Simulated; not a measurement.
A series in volume scale on CdS

All results are calculated. Free energy against uniform scaling of the volume at fixed shape and fractions; periodic cell, basis, potentials, k mesh and filling as listed.

The cell before it is scaled or strained (space group Fm-3m, No. 225):
```
cell vectors (Å)
   0.0000     2.7532     2.7532
   2.7532     0.0000     2.7532
   2.7532     2.7532     0.0000
atoms (fractions of the cell vectors)
Cd  0.00000  0.00000  0.00000
S   0.50000  0.50000  0.50000
```

Settings of every row: functional PBEsol; dispersion none; potentials all-electron LAPW; k mesh 6x6x6; k shift 0x0x0; occupations fixed; smearing width 0 eV; spin none; basis error target 0.001 eV/atom.

Limits: coarse k mesh, up to 40 meV an atom off; the cell comes from a prototype or a list of computed structures and needn't be the stable phase.

| row | volume scale | V (Å³/atom) | energy above lowest point (meV/atom) |
| --- | --- | --- | --- |
| 1 | 0.92 | 19.2 | 1.3 |
| 2 | 0.96 | 20.035 | 0 |
| 3 | 1 | 20.87 | 15.5 |
| 4 | 1.04 | 21.704 | ? |
| 5 | 1.08 | 22.539 | 83.2 |

Question: what energy above lowest point should row 4 give?

Worked fit of energy above lowest point. Take u = (V_r/V)^(2/3) − 1 with V_r = 20.453 Å³ an atom, which is twice the finite (Eulerian) strain; such expansions in the strain, on which the Birch-Murnaghan equation of state is built, carry the rest volume and the bulk modulus. The shown rows have u = 0.04305, 0.01386, -0.01337, -0.06269. Least squares give energy above lowest point = 5.93 − 566.3 × u + 10633 × u² meV/atom; a straight line predicts inner rows, each left out in turn, worse (root mean square 19 against 0.25 meV/atom). The rows lie off it by 0.0, -0.1, 0.1, 0.0. Its lowest point lies at u = 0.0266, or V = 19.66 Å³ an atom, and the curvature there gives the bulk modulus at fixed shape and fractions, B = (4/9)(1 + u)² E″(u)/V = 81.2 GPa. The withheld row has u = -0.03881, so the fit gives 5.93 − 566.3 × (-0.03881) + 10633 × (-0.03881)² = 43.9 meV/atom.

The calculation gave 44.2 meV/atom. The fit lies 0.3 meV/atom (0.36 % of the column's range) below it; its largest miss of a shown row is 0.1 meV/atom.

Run times: 5 timed runs behind this (inputs of 2 atoms) took 2.7 to 3.4 s of wall time each (median 2.8 s), on one thread of Intel Xeon at 2.3 GHz. The hosts were shared, and the program was a development build.
